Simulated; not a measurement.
# Pressure coefficients of GdTe

```yaml
crystal:
  lattice:
    - [0.00000, 3.11293, 3.11293]
    - [3.11293, 0.00000, 3.11293]
    - [3.11293, 3.11293, 0.00000]
  atoms:
    - { symbol: Gd, position: [0.00000, 0.00000, 0.00000] }
    - { symbol: Te, position: [0.50000, 0.50000, 0.50000] }
```

The conventional cell has a = 6.226 Å, b = 6.226 Å, c = 6.226 Å, α = 90.00°, β = 90.00°, γ = 90.00°. Gd (atom 1) has 6 Te at 3.11 Å as nearest neighbours. Te (atom 2) has 6 Gd at 3.11 Å as nearest neighbours.

The cell is the one relaxed in the Materials Project (mp-574283), not relaxed further here; entries there can be hypothetical.

Where the f shell is localised, expect the real compound to differ from this run without U.

The magnetic state is the one reached from the start moments; no search over orders was made, so it needn't be the ground state.

Spin–orbit coupling is left out, though it moves levels of the heavy atoms by tenths of an eV or more.

All numbers below come from an electronic-structure code, DFT, PBE, all-electron LAPW, scalar-relativistic.

Numerical set-up: a Γ-centred 9×9×9 k mesh, Fermi–Dirac smearing of 0.05 eV, basis error target 1 meV/atom, spin-polarised from start moments Gd1 7 μB.

The cell is scaled evenly with fractional coordinates held.

```json
{"V/V(cell)": "0.9800", "P (GPa)": "2.16", "cell moment (μB)": "6.819"}
{"V/V(cell)": "1.0000", "P (GPa)": "0.97", "cell moment (μB)": "6.816"}
{"V/V(cell)": "1.0200", "P (GPa)": "-0.10", "cell moment (μB)": "6.815"}
{"V/V(cell)": "1.0600", "P (GPa)": "-1.91", "cell moment (μB)": "6.812"}
```

(1) From the rows at 0.9800 and 1.0200, what is the bulk modulus at the cell's volume?

(2) How does the moment scale with volume?

(3) Predict the row at V/V(cell) = 0.9405. How far is a linear estimate of P off?

## Answers

(1) B = −ΔP/Δln V = −[(-0.10) − (2.16)]/0.04001 = 56.5 GPa.

(2) dln M/dln V = ln(6.815/6.819)/0.04001 = -0.02: the moment hardly moves, as with a saturated or integer moment.

(3) P = 4.95 GPa, moment 6.824 μB. The linear estimate P(cell) − B ln(V/V(cell)) = 4.44 GPa misses by 0.51 GPa, since the modulus grows under compression.

Cost: 5 timed runs behind this (inputs of 2 atoms) needed 56 to 75 s of wall time each (median 57 s), on one thread (processor not recorded). Launch command: `dft run input.yaml --threads 1 --pin off --max-ram 3072MiB --backend cpu --events-out ev --progress --plain --runs-dir out`. The program was a development build.
